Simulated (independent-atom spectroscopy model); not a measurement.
Electron backscattering and penetration of Ca₂TiSi₂SnO₁₀

Material: Ca₂TiSi₂SnO₁₀, density 3.9 g/cm³ (from a DFT-relaxed cell). Monte Carlo simulation with 6000 electron tracks, free-atom Dirac elastic cross sections and the Joy-Luo stopping power; no straggling, secondaries or channelling.

Beam tilt 45° from the normal.

```
beam (keV)  backscatter coefficient  mean exit energy / beam energy  depth holding 99 % of tracks (nm)  median deposition depth (nm)  radius holding 90 % of exits (nm)
         3                     0.31                            0.66                                 92                            26                                 60
        20                     0.34                            0.70                               2100                           630                               1400
        25                     0.34                            0.70                               3100                           940                               2000
```

Run: 1.5 s of CPU time on 1 thread of Intel(R) Xeon(R) Processor @ 2.60GHz (shared host), peak memory 0.87 GiB.
